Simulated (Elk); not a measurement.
**Band table of Sn$_{2}$Ir, speed of light × 1.5**

```yaml
crystal:
  lattice:
    - [0.00000, 3.16900, 3.16900]
    - [3.16900, 0.00000, 3.16900]
    - [3.16900, 3.16900, 0.00000]
  atoms:
    - { symbol: Sn, position: [0.25000, 0.25000, 0.25000] }
    - { symbol: Sn, position: [0.75000, 0.75000, 0.75000] }
    - { symbol: Ir, position: [0.00000, 0.00000, 0.00000] }
```

The cell is entry 9009019 of the Crystallography Open Database, unrelaxed.

Computed with Elk 11.2.3 (with local patches); functional PBEsol, scalar-relativistic. Settings: a Γ-centred 9×9×9 k mesh, Fermi–Dirac smearing of 0.054 eV, R·Kmax = 7.5, lmax = 8, sphere radii Sn 2.37, Ir 2.55 bohr, no spin polarisation. Methods: all-electron APW+lo with Dirac cores.

This run: speed of light scaled by 1.5.

The speed of light is scaled for the sake of the experiment; factors under 1 make relativity stronger than in nature.

Spin–orbit coupling is left out of the bands (the Dirac cores keep it), which matters for the heavy atoms. Elk's basis wasn't converged run by run.

Path points, in fractions of the reciprocal vectors: Γ (0.000, 0.000, 0.000), X (0.500, 0.000, 0.500), U (0.625, 0.250, 0.625), K (0.375, 0.375, 0.750), L (0.500, 0.500, 0.500), W (0.500, 0.250, 0.750). The distance column jumps between branches of the path. Levels in eV from the Fermi level; bands 17 to 42, counted from the lowest band of the run. The gap is zero.

```
# k(1/Å) point b17 b18 b19 b20 b21 b22 b23 b24 b25 b26 b27 b28 b29 b30 b31 b32 b33 b34 b35 b36 b37 b38 b39 b40 b41 b42
0.000 Γ -22.23 -22.23 -22.10 -22.10 -22.10 -21.96 -21.96 -21.96 -21.82 -21.82 -11.11 -4.61 -4.61 -4.61 -2.42 -2.42 -1.50 3.72 3.72 3.72 3.79 3.79 3.79 4.46 4.46 4.46
0.142 - -22.23 -22.22 -22.11 -22.11 -22.10 -21.97 -21.97 -21.96 -21.85 -21.83 -11.02 -4.83 -4.59 -4.59 -2.50 -2.42 -1.21 2.62 2.62 3.15 3.81 4.23 4.23 4.23 5.29 5.29
0.283 - -22.23 -22.19 -22.12 -22.11 -22.11 -21.98 -21.98 -21.96 -21.89 -21.84 -10.78 -5.29 -4.50 -4.50 -2.74 -2.40 -0.56 1.47 1.47 1.82 3.85 4.12 4.60 4.60 6.60 6.60
0.425 - -22.22 -22.14 -22.13 -22.10 -22.10 -21.99 -21.99 -21.97 -21.95 -21.84 -10.36 -5.78 -4.35 -4.35 -3.14 -2.37 0.14 0.40 0.40 0.42 3.59 4.71 5.18 5.18 7.96 7.96
0.566 - -22.22 -22.14 -22.09 -22.08 -22.08 -22.01 -22.01 -22.01 -21.97 -21.85 -9.80 -6.19 -4.13 -4.13 -3.77 -2.33 -0.75 -0.58 -0.58 0.69 3.46 5.62 5.94 5.94 9.31 9.31
0.708 - -22.22 -22.15 -22.06 -22.06 -22.05 -22.04 -22.02 -22.02 -21.97 -21.85 -9.10 -6.50 -4.64 -3.81 -3.81 -2.29 -1.53 -1.45 -1.45 1.05 3.43 6.78 6.83 6.83 9.29 10.54
0.850 - -22.22 -22.15 -22.09 -22.05 -22.05 -22.04 -22.04 -22.01 -21.97 -21.85 -8.33 -6.69 -5.59 -3.39 -3.39 -2.27 -2.20 -2.20 -1.93 1.24 3.45 7.70 7.70 7.89 9.17 11.03
0.991 X -22.21 -22.15 -22.11 -22.05 -22.05 -22.04 -22.04 -22.00 -21.97 -21.85 -7.87 -6.75 -6.14 -2.93 -2.93 -2.78 -2.78 -2.26 -2.06 1.29 3.46 8.14 8.14 8.40 9.13 11.47
1.108 - -22.21 -22.15 -22.11 -22.05 -22.05 -22.05 -22.05 -22.00 -21.97 -21.85 -7.84 -6.81 -6.08 -3.21 -3.00 -2.80 -2.74 -2.11 -1.87 1.40 3.60 7.48 7.59 8.62 9.90 10.30
1.225 - -22.19 -22.13 -22.11 -22.05 -22.05 -22.05 -22.04 -21.99 -21.97 -21.87 -7.76 -7.04 -5.89 -3.61 -3.12 -2.87 -2.63 -1.77 -1.67 1.65 4.08 6.62 6.71 8.70 9.20 10.55
1.342 U -22.17 -22.13 -22.12 -22.06 -22.06 -22.04 -22.04 -21.98 -21.97 -21.91 -7.63 -7.44 -5.59 -3.83 -3.21 -3.00 -2.45 -1.64 -1.32 1.87 4.92 5.76 5.85 8.27 8.58 9.76
1.949 K -22.17 -22.13 -22.12 -22.06 -22.06 -22.04 -22.04 -21.98 -21.97 -21.91 -7.63 -7.44 -5.59 -3.83 -3.21 -3.00 -2.45 -1.64 -1.32 1.87 4.92 5.76 5.85 8.27 8.58 9.76
2.080 - -22.14 -22.13 -22.10 -22.07 -22.07 -22.03 -22.02 -22.00 -21.96 -21.95 -8.07 -7.42 -5.19 -3.75 -3.24 -3.19 -2.14 -1.77 -0.72 2.06 4.69 5.14 6.17 7.49 8.13 8.81
2.212 - -22.15 -22.09 -22.08 -22.08 -22.07 -22.03 -22.02 -22.01 -22.01 -21.93 -8.75 -7.13 -4.84 -3.43 -3.27 -3.20 -1.98 -1.72 -0.04 2.23 3.67 4.61 6.60 7.39 7.87 7.89
2.343 - -22.17 -22.10 -22.09 -22.06 -22.05 -22.04 -22.02 -22.00 -21.99 -21.91 -9.42 -6.77 -4.62 -3.70 -3.09 -2.51 -2.14 -1.21 0.71 2.43 2.72 4.23 6.19 6.54 6.98 9.06
2.475 - -22.19 -22.11 -22.11 -22.10 -22.08 -22.01 -21.99 -21.98 -21.96 -21.89 -10.00 -6.33 -4.51 -3.98 -2.94 -2.39 -1.36 -0.67 1.49 1.89 2.70 3.98 5.72 5.86 6.17 9.43
2.606 - -22.21 -22.17 -22.12 -22.11 -22.09 -21.99 -21.98 -21.98 -21.92 -21.87 -10.47 -5.83 -4.50 -4.23 -2.77 -2.46 -0.37 -0.14 1.46 2.29 3.06 3.84 5.04 5.47 5.59 7.94
2.738 - -22.22 -22.20 -22.12 -22.11 -22.11 -21.98 -21.98 -21.97 -21.88 -21.85 -10.82 -5.29 -4.54 -4.44 -2.60 -2.46 -0.71 1.20 1.86 3.02 3.51 3.76 4.53 4.93 5.32 6.53
2.869 - -22.23 -22.22 -22.11 -22.11 -22.11 -21.97 -21.96 -21.96 -21.84 -21.83 -11.04 -4.82 -4.59 -4.57 -2.47 -2.44 -1.25 2.56 2.75 3.57 3.73 3.92 4.21 4.58 4.91 5.23
3.000 Γ -22.23 -22.23 -22.10 -22.10 -22.10 -21.96 -21.96 -21.96 -21.82 -21.82 -11.11 -4.61 -4.61 -4.61 -2.42 -2.42 -1.50 3.72 3.72 3.72 3.79 3.79 3.79 4.46 4.46 4.46
3.144 - -22.22 -22.22 -22.11 -22.11 -22.11 -21.97 -21.97 -21.97 -21.84 -21.84 -11.02 -4.87 -4.57 -4.57 -2.46 -2.46 -1.21 2.34 3.06 3.06 3.95 4.02 4.02 4.87 4.87 5.16
3.287 - -22.21 -22.21 -22.11 -22.10 -22.10 -21.97 -21.97 -21.97 -21.86 -21.86 -10.77 -5.43 -4.45 -4.45 -2.54 -2.54 -0.66 0.98 2.28 2.28 3.60 4.02 4.02 5.66 5.66 5.78
3.430 - -22.18 -22.18 -22.11 -22.09 -22.09 -21.98 -21.98 -21.98 -21.90 -21.90 -10.36 -6.09 -4.28 -4.28 -2.59 -2.59 -0.96 0.71 1.49 1.49 3.28 3.99 3.99 6.27 6.56 6.56
3.573 - -22.13 -22.13 -22.09 -22.08 -22.08 -22.00 -22.00 -22.00 -21.94 -21.94 -9.82 -6.78 -4.14 -4.14 -2.56 -2.56 -1.88 0.76 0.76 1.15 3.15 3.97 3.97 6.94 7.53 7.53
3.716 - -22.09 -22.09 -22.08 -22.06 -22.06 -22.02 -22.02 -22.02 -21.99 -21.99 -9.21 -7.46 -4.05 -4.05 -2.53 -2.44 -2.44 0.21 0.21 1.38 3.20 3.96 3.96 7.93 8.45 8.45
3.859 L -22.06 -22.05 -22.05 -22.04 -22.04 -22.04 -22.04 -22.04 -22.03 -22.03 -8.78 -7.90 -4.03 -4.03 -2.76 -2.36 -2.36 -0.02 -0.02 1.44 3.25 3.95 3.95 8.85 8.92 8.92
3.976 - -22.07 -22.07 -22.07 -22.06 -22.05 -22.04 -22.03 -22.03 -22.01 -22.01 -8.72 -7.87 -4.10 -3.99 -2.84 -2.39 -2.38 -0.29 -0.10 1.52 3.49 4.13 4.15 8.37 8.60 9.02
4.093 - -22.09 -22.09 -22.08 -22.07 -22.05 -22.04 -22.02 -22.02 -21.99 -21.99 -8.55 -7.80 -4.28 -3.91 -3.12 -2.44 -2.44 -0.82 -0.31 1.79 3.61 4.67 4.95 7.63 8.00 9.37
4.209 - -22.11 -22.11 -22.09 -22.08 -22.05 -22.04 -22.02 -22.01 -21.96 -21.96 -8.27 -7.69 -4.52 -3.95 -3.41 -2.53 -2.47 -1.32 -0.57 2.22 3.57 5.38 6.05 7.15 7.28 9.92
4.326 - -22.13 -22.13 -22.09 -22.09 -22.05 -22.04 -22.01 -22.00 -21.95 -21.95 -7.93 -7.57 -4.76 -4.45 -3.29 -2.61 -2.49 -1.73 -0.80 2.73 3.49 6.16 6.32 6.58 7.78 10.67
4.443 - -22.14 -22.14 -22.10 -22.09 -22.05 -22.04 -22.01 -21.99 -21.94 -21.94 -7.59 -7.46 -4.97 -4.94 -3.02 -2.67 -2.54 -2.05 -0.95 3.20 3.43 6.00 6.15 6.87 8.97 11.32
4.560 W -22.14 -22.14 -22.10 -22.09 -22.04 -22.04 -22.01 -21.99 -21.93 -21.93 -7.42 -7.42 -5.20 -5.01 -2.76 -2.70 -2.70 -2.19 -1.00 3.41 3.41 5.76 6.08 7.19 9.66 10.97
4.684 - -22.17 -22.13 -22.12 -22.07 -22.05 -22.04 -22.02 -21.98 -21.96 -21.91 -7.61 -7.20 -5.56 -4.56 -2.76 -2.73 -2.71 -2.19 -1.09 2.49 4.54 4.86 7.18 7.26 9.54 10.64
4.808 - -22.19 -22.13 -22.11 -22.06 -22.05 -22.04 -22.03 -21.99 -21.97 -21.87 -7.75 -6.98 -5.88 -3.95 -2.80 -2.77 -2.74 -2.20 -1.36 1.82 4.09 5.82 7.48 8.58 9.21 10.29
4.932 - -22.21 -22.14 -22.10 -22.05 -22.05 -22.04 -22.04 -22.00 -21.97 -21.85 -7.84 -6.81 -6.07 -3.32 -2.89 -2.78 -2.77 -2.21 -1.78 1.43 3.62 7.18 7.82 8.77 9.77 10.07
5.056 X -22.21 -22.15 -22.11 -22.05 -22.05 -22.04 -22.04 -22.00 -21.97 -21.85 -7.87 -6.75 -6.14 -2.93 -2.93 -2.78 -2.78 -2.26 -2.06 1.29 3.46 8.14 8.14 8.40 9.13 11.47
```

Time and hardware: the Elk run behind this (3 atoms in its input) needed 55 s on one thread of Arm Neoverse V1. Launch command: `OMP_NUM_THREADS=1 elk`. The host was shared with other jobs, which can slow a run.
